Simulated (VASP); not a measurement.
Write an ASE script for VASP 6.6.1 that does the following.

```yaml
Task: single point
Functional: LDA
Potentials_or_basis: VASP PAW LDA potentials, release 54 (Sn_d, S)
Cutoff: 520 eV
k_mesh: 3 × 7 × 6
Occupations: gaussian, width 0.02 eV
Spin: no spin polarisation
Further_INCAR_settings: ALGO = Normal; EDIFF = 1.00e-06
```

The structure of SnS lies in SnS.cif:

```cif
data_SnS
_cell_length_a 11.20000000
_cell_length_b 3.98700000
_cell_length_c 4.33400000
_cell_angle_alpha 90.00000000
_cell_angle_beta 90.00000000
_cell_angle_gamma 90.00000000
_space_group_name_H-M_alt 'Pnma'
_space_group_name_Hall '-P 2ac 2n'
_space_group_IT_number 62
loop_
_space_group_symop_operation_xyz
'x,y,z'
'-x,-y,-z'
'-x+1/2,-y,z+1/2'
'x+1/2,y,-z+1/2'
'x+1/2,-y+1/2,-z+1/2'
'-x+1/2,y+1/2,z+1/2'
'-x,y+1/2,-z'
'x,-y+1/2,z'
loop_
_atom_site_label
_atom_site_type_symbol
_atom_site_symmetry_multiplicity
_atom_site_Wyckoff_symbol
_atom_site_fract_x
_atom_site_fract_y
_atom_site_fract_z
_atom_site_occupancy
Sn1 Sn 4 c 0.8806000000 0.7500000000 0.8802000000 1
S1 S 4 c 0.1492000000 0.7500000000 0.5207000000 1
```

These files were run (other wordings do the same):

run.py

```python
from ase.calculators.vasp import Vasp
from ase.dft.bandgap import bandgap
from ase.io import read

atoms = read('SnS.cif', primitive_cell=True, subtrans_included=False)
calc = Vasp(
    directory='calc',
    xc='lda',
    pp='LDA',
    setups='recommended',
    pp_version='54',
    prec='Accurate',
    encut=520,
    ediff=1e-06,
    ismear=0,
    sigma=0.02,
    lreal=False,
    lasph=True,
    nelm=60,
    algo='Normal',
    isif=2,
    lwave=False,
    lcharg=True,
    lelf=True,
    lvhar=True,
    kpts=[3, 7, 6],
    gamma=True,
)
atoms.calc = calc

print('energy (eV):', atoms.get_potential_energy())
print('free energy (eV):', atoms.get_potential_energy(force_consistent=True))
print('forces (eV/A):')
print(atoms.get_forces())
print('stress (eV/A^3, Voigt):', atoms.get_stress())
print('Fermi level (eV):', calc.get_fermi_level())
gap, top, bottom = bandgap(calc)
print('band gap (eV):', gap, 'from (spin, k, band)', top, 'to', bottom)
```

Potentials or basis: VASP PAW LDA potentials, release 54 (Sn_d, S).

Command:

```bash
$ python run.py
```

It gave:

```yaml
Pressure: -2.4 GPa
Largest_force: 0.049 eV/Å
Band_gap_on_the_k_mesh: 0.91 eV, indirect (least direct gap 0.95 eV)
```

Caveat: spin-orbit coupling is left out, which moves the levels of the heavy elements; an odd mesh through Γ misses points on the zone boundary, where band edges often lie.

Run time: 4.2 min on 1 thread of Intel(R) Xeon(R) Platinum 8259CL CPU @ 2.50GHz (Skylake/Cascade Lake), with other jobs on the host, peak memory 0.35 GiB.
